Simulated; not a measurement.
SnAs: frozen-core PAW against all-electron methods

```yaml
crystal:
  lattice:
    - [0.00000, 2.87687, 2.87687]
    - [2.87687, 0.00000, 2.87687]
    - [2.87687, 2.87687, 0.00000]
  atoms:
    - { symbol: Sn, position: [0.50000, 0.50000, 0.50000] }
    - { symbol: As, position: [0.00000, 0.00000, 0.00000] }
```

Atoms are numbered in the order listed.

The conventional cell has a = 5.754 Å, b = 5.754 Å, c = 5.754 Å, α = 90.00°, β = 90.00°, γ = 90.00°. Around Sn (atom 1) lie 6 As at 2.88 Å. Around As (atom 2) lie 6 Sn at 2.88 Å.

Structure from Materials Project entry mp-2182 (possibly hypothetical), not relaxed further.

No spin–orbit coupling, which matters for the heavy atoms here.

Levels of theory: DFT, PBE, PAW with the program's default frozen-core files, scalar-relativistic; DFT, PBE, all-electron PAW with datasets made for the crystal, scalar-relativistic; DFT, PBE, all-electron LAPW, scalar-relativistic.

For PAW: a Γ-centred 11×11×11 k mesh, Fermi–Dirac smearing of 0.03 eV, cutoff 420 eV, no spin polarisation. The crystal-made all-electron datasets (AE datasets) take a cutoff of 240 eV at this cell. LAPW targets a basis error of 1 meV/atom. The runs share mesh, smearing and spin set-up. Plane-wave (PAW) pressures include the program's estimate of the Pulay term.

Stress and pressure are positive in compression.

Levels count from the Fermi level.

```tsv
quantity	PAW	AE datasets	LAPW
pressure (GPa)	1.75	1.75	1.75
highest filled level at X (eV)	-3.283	-3.282	-3.282
lowest empty level at X (eV)	2.752	2.751	2.751
highest filled level at L (eV)	-0.656	-0.656	-0.656
lowest empty level at L (eV)	0.834	0.834	0.834
```

PAW's pressure differs from the LAPW value by about 0.01 GPa or less. Datasets made for the crystal and LAPW share parts of one code, so their agreement isn't an independent check.

Timing: 3 timed runs behind this (inputs of 2 atoms) needed 21 to 38 s of wall time each, on one thread (processor not recorded). The program was a development build.
